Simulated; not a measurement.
LaVO3: reading a single point

```xyz
5
Lattice="3.8895 0.0000 0.0000 0.0000 3.8895 0.0000 0.0000 0.0000 3.8895" Properties=species:S:1:pos:R:3 pbc="T T T"
O     1.9447    1.9447    0.0000
O     0.0000    1.9447    1.9447
O     1.9447    0.0000    1.9447
La    0.0000    0.0000    0.0000
V     1.9447    1.9447    1.9447
```

Single point with PBE, with U_eff = 5.19 eV on V d (all-electron-ortho-atomic projectors), spin-orbit coupling. Cutoff 420 eV, PAW datasets, 6×6×6 Γ-centred k mesh, fermi-dirac filling (width 0.1 eV).

Magnetic state (reached from a saved solution, and it need not be the lowest): V5 along (0.00, 0.00, 1.00).

Band edges: Within 0.7 eV of the edges, the states project mainly on V d (55 %) and O p (36 %) below the gap and on V d (36 %), La d (31 %) and La f (28 %) above it.
Moments: V5 1.78 μB of spin moment in Bader basins; net size 2.00 μB a cell.
Electronic structure: The gap is 0.91 eV, indirect (the least direct gap found is 1.99 eV). A semilocal functional usually gives too small a gap.
Charges: Bader charges in e: La +2.07, V +1.96, O -1.34. In the mean La gives up most and O takes most.
Stress: The pressure is 11.4 GPa (compression positive), so with the atoms held at these fractions the cell would first expand. The principal stresses 8.3, 11.2, 14.8 GPa differ, so its shape would change too.

Origin: a database entry at a rescaled volume. Caveats: atoms or cell far from equilibrium; the SCF threshold is loose for a stress.

The run behind this (5 atoms in its input) took 92 s of wall time on 2 threads (processor not recorded). The program was a development build.
